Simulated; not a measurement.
Structure from Materials Project entry mp-10694 (possibly hypothetical), not relaxed further.

An input for ScF3 and the output that it gave: DFT, r2SCAN, all-electron LAPW, scalar-relativistic.

```yaml
crystal:
  lattice:
    - [2.8568377683, 1.6493960546, 2.3311475933]
    - [-2.8568377683, 1.6493960546, 2.3311475933]
    - [0.0, -3.2987921091, 2.3311475933]
  atoms:
    - { symbol: Sc, position: [0.0, 0.0, 0.0] }
    - { symbol: F, position: [0.5, 0.00193025, 0.99806975] }
    - { symbol: F, position: [0.00193025, 0.99806975, 0.5] }
    - { symbol: F, position: [0.99806975, 0.5, 0.00193025] }
kpoints:
  mp_grid: { grid: [8, 8, 8] }
  band_path:
    path:
      - [0.0, 0.0, 0.0]
      - [0.5, 0.0, 0.0]
      - [0.5, -0.5, 0.5]
      - [0.4995855192, -0.5004144808, 0.4995855192]
      - [0.4995855192, 0.4995855192, 0.4995855192]
      - [0.0, 0.0, 0.0]
      - [0.5, -0.5, 0.0]
    npoints: 8
scf:
  occupations: { method: fermi_dirac, width: 0.01 }
hamiltonian:
  xc: r2scan
  pseudopotentials: { kind: all_electron, lapw: { basis_error: 0.001 } }
output:
  forces: true
  stress: true
  eigenvalues: true
  populations: true
  dos: { projected: true, de: 0.2, e_range: [-14, 8] }
```

What the program printed:

```
Sc: projections on atomic orbitals take those of the free atom 1s2 2s2 2p6 3s2 3p6 3d1 4s2, of charge +0.00 (hamiltonian.pseudopotentials.projection_atoms)
F: projections on atomic orbitals take those of the free atom 1s2 2s2 2p5, of charge +0.00 (hamiltonian.pseudopotentials.projection_atoms)
LAPW: plane waves up to 9.966 Å⁻¹, error target 1.0e-3 eV per atom; small_component_spin mean_spin; F in spheres of 0.965 Å, 7 of its electrons in bands, Dirac shells []; Sc in spheres of 1.054 Å, 19 of its electrons in bands, Dirac shells []
Engine: dft
Pseudopotentials: kind: all_electron
Pseudopotential: Sc, LAPW, valence charge 19, Koelling and Harmon's equation, gaussian nucleus
Pseudopotential: F, LAPW, valence charge 7, Koelling and Harmon's equation, gaussian nucleus
Functional definition: r2SCAN
  parameter k0 = 0.174
  parameter k1 = 0.065
  parameter a1 = 4.9479
  exchange = r2scan_x(k0 = k0, k1 = k1, a1 = a1)
  correlation = r2scan_c
Crystal: 4 atoms, lattice volume = 65.907 Å³
Basis set: ecut = 378.44093652131914 eV, 1141 PW (Γ), exchange–correlation at level 3
Bands: 24, of which v1, the nominal top of the filled ones, is band 20 counted from 1 (19 counted from 0)
Symmetry: 6 space group operations
Space group: R32 (ITA 155), of the structure as read, at distance tolerance 4.0e-5 Å
k-points: 65 of 512 (time reversal used)
Non-local potential: Sc, projectors of the file, none
Non-local potential: F, projectors of the file, none
Initial density: superposition of atomic densities (chi_scale 0.1, normalization cell, long waves kept (reshape's long-wave potential 0.02 eV rms))
Initial wavefunctions: plane waves of lowest kinetic energy (no species holds an atomic orbital)
Functional: x = r2scan, c = r2scan; τ floored in thin density (d = 2e-4 eV/Å³)
iter 1 solved again at ethr=1.02e-2 eV; its pass at ethr=1.00e-1 eV (dr2=4.09e0 eV) is discarded
SCF iter   1: F=—  HF=-28972.752275 eV  |F-HF|=—  |Δ(HF+E_count)|=         —  Δρ=7.46e-2  dr2=4.09e0  dr2_τ=2.71e0  ethr=1.02e-2  ⟨swp⟩=2.0  Hψ=10593  notcnv=0
preconditioner: auto → Resta (q_TF=auto, 2.510 Å⁻¹)  ε∞=2.5  [insulator: Δε(μ)=10.591 eV  Ē_g=20.696 eV  σ=0.010 eV  W_gap=1.00  n_scr=18 (ndim 8)  ℏωp=25.1 eV  f_vac=0.222  D(μ)=0.00/eV (n_scr^D=0)  ε∞_Penn≈2.5]
iter 2 solved again at ethr=3.53e-4 eV; its pass at ethr=1.02e-2 eV (dr2=1.41e-1 eV) is discarded
SCF iter   2: F=—  HF=-28969.853101 eV  |F-HF|=—  |Δ(HF+E_count)|=    2.90e0  Δρ=1.39e-2  dr2=1.41e-1  dr2_τ=1.27e0  ethr=3.53e-4  ⟨swp⟩=2.1  Hψ=8962  notcnv=0  defer=4
SCF iter   3: F=—  HF=-28969.787562 eV  |F-HF|=—  |Δ(HF+E_count)|=   6.55e-2  Δρ=1.66e-2  dr2=2.33e-1  dr2_τ=4.16e-2  ethr=3.53e-4  ⟨swp⟩=3.0  Hψ=5709  notcnv=0
SCF iter   4: F=—  HF=-28969.831410 eV  |F-HF|=—  |Δ(HF+E_count)|=         —  Δρ=2.33e-3  dr2=5.92e-3  dr2_τ=2.20e-2  ethr=3.53e-4  ⟨swp⟩=3.0  Hψ=5166  notcnv=0
the basis was enlarged: its passes take 680.1 KiB over the memory plan, 1 of 1 planned eigensolver slots
SCF iter   5: F=—  HF=-28969.834396 eV  |F-HF|=—  |Δ(HF+E_count)|=   2.99e-3  Δρ=1.11e-3  dr2=1.29e-3  dr2_τ=2.41e-4  ethr=1.48e-5  ⟨swp⟩=3.0  Hψ=5446  notcnv=0  defer=1
SCF iter   6: F=—  HF=-28969.835206 eV  |F-HF|=—  |Δ(HF+E_count)|=   8.10e-4  Δρ=2.32e-4  dr2=8.76e-5  dr2_τ=7.09e-5  ethr=3.21e-6  ⟨swp⟩=2.1  Hψ=5075  notcnv=0  defer=1
SCF iter   7: F=—  HF=-28969.835363 eV  |F-HF|=—  |Δ(HF+E_count)|=   1.57e-4  Δρ=5.01e-5  dr2=3.65e-6  dr2_τ=9.46e-6  ethr=2.19e-7  ⟨swp⟩=3.0  Hψ=5138  notcnv=0
SCF iter   8: F=—  HF=-28969.835387 eV  |F-HF|=—  |Δ(HF+E_count)|=   2.43e-5  Δρ=1.79e-5  dr2=2.78e-7  dr2_τ=8.63e-7  ethr=9.12e-9  ⟨swp⟩=3.0  Hψ=5333  notcnv=0  defer=1
SCF iter   9: F=-28969.835388 eV  HF=-28969.835388 eV  |F-HF|=3.03e-8  |Δ(HF+E_count)|=   7.96e-7  Δρ=1.58e-6  dr2=2.07e-9  dr2_τ=2.52e-10  ethr=6.95e-10  ⟨swp⟩=3.0  Hψ=5054  notcnv=0
SCF 1 converged in 9 iterations: F = -28969.835388 eV  dr2 = 2.07e-9
NSCF: frozen V_eff on 49 k-points
SCF converged after 9 iterations
Free energy (F): -28969.835388 eV
Harris-Foulkes:  -28969.835388 eV  (|F-HF|=3.03e-8)
Internal energy: -28969.835388 eV  (E = F + TS)
E sigma→0 (E₀):  -28969.835388 eV
Fermi energy:    2.649381 eV
--- Per-component energies (eV) ---
  E_band       = -3677.259776
  E_kinetic    = 29143.585136
  E_xc         = -1926.422114
  E_electrostatic = -56186.998411  (all electrons and nuclei)
  E_smearing   = -0.000000  (= −TS)
  E_closure    = 0.000000  (closes the sum)
  Σ components = -28969.835388   (vs F -28969.835388, Δ=0.00e0)
  Basis errors (estimates in eV, not in F): energy 6.1e-4 per atom: plane waves 5.7e-4 (3.3e-4 summed), levels above the bands 1.4e-223, relativity 4.6e-8, radial functions 3.9e-5, core shells 1.4e-6; eigenvalues (radial functions only) 4.3e-6; not estimated: angular momenta, meshes, grids; target (lapw.basis_error) 1.0e-3; muffin-tin radii F 0.965 Å, Sc 1.054 Å
--- Forces (eV/Å), atoms counted from 1 ---
  atom   1  Sc     0.00000000     0.00000000    -0.00000000
  atom   2  F      0.00721400    -0.01249501     0.00000000
  atom   3  F     -0.01442800     0.00000000     0.00000000
  atom   4  F      0.00721400     0.01249501    -0.00000000
  max |Σ_I F_I| component: 5.20e-18 eV/Å
--- Stress (GPa, compression-positive) ---
       -0.743489      -0.000000       0.000000
       -0.000000      -0.743489       0.000000
        0.000000       0.000000      -0.713924
  P = ⅓ Tr σ = -0.7336 GPa (-7.336 kbar)
--- Band table (eV; the first three rows and the last of 65) ---
  k-point 0: bands = ["-473.1598", "-384.6151", "-384.6151", "-384.6151", "-48.5624", "-26.2120", "-26.2119", "-26.2119", "-21.9806", "-21.7351", "-21.7351", "-2.5294", "-2.5294", "-2.5280", "-1.3937", "-1.3920", "-1.3920", "-1.3499", "-1.3499", "-1.3477", "6.1171", "6.1180", "6.1180", "7.7302"]
  k-point 1: bands = ["-473.1598", "-384.6151", "-384.6151", "-384.6151", "-48.5617", "-26.2881", "-26.2114", "-26.2113", "-21.9421", "-21.7345", "-21.6397", "-2.6789", "-2.5113", "-2.5104", "-1.5115", "-1.4506", "-1.4499", "-1.4083", "-1.3614", "-1.3592", "6.1230", "6.2385", "6.2389", "7.7340"]
  k-point 2: bands = ["-473.1598", "-384.6151", "-384.6151", "-384.6151", "-48.5601", "-26.4577", "-26.2100", "-26.2099", "-21.9086", "-21.7329", "-21.3608", "-3.1094", "-2.4577", "-2.4568", "-1.7814", "-1.6204", "-1.6198", "-1.4479", "-1.3620", "-1.3596", "6.1358", "6.5302", "6.5304", "7.7430"]
  k-point 64: bands = ["-473.1598", "-384.6151", "-384.6151", "-384.6151", "-48.5490", "-26.6613", "-26.6613", "-26.6608", "-20.9436", "-20.9436", "-20.9435", "-3.8383", "-3.7327", "-3.7327", "-2.9681", "-2.9681", "-2.9672", "-0.8283", "-0.8280", "-0.8280", "7.6204", "7.6210", "7.6210", "10.4891"]
--- Löwdin populations: 4 sites ---
  site symbol       q [e]
     0     Sc     19.4326
     1      F      9.5010
     2      F      9.5010
     3      F      9.5010
  spilling = 0.001345 (of n_electrons = 48.000000)
```

The run behind this (4 atoms in its input) took 27 s on one thread (processor not recorded). The program was a development build.
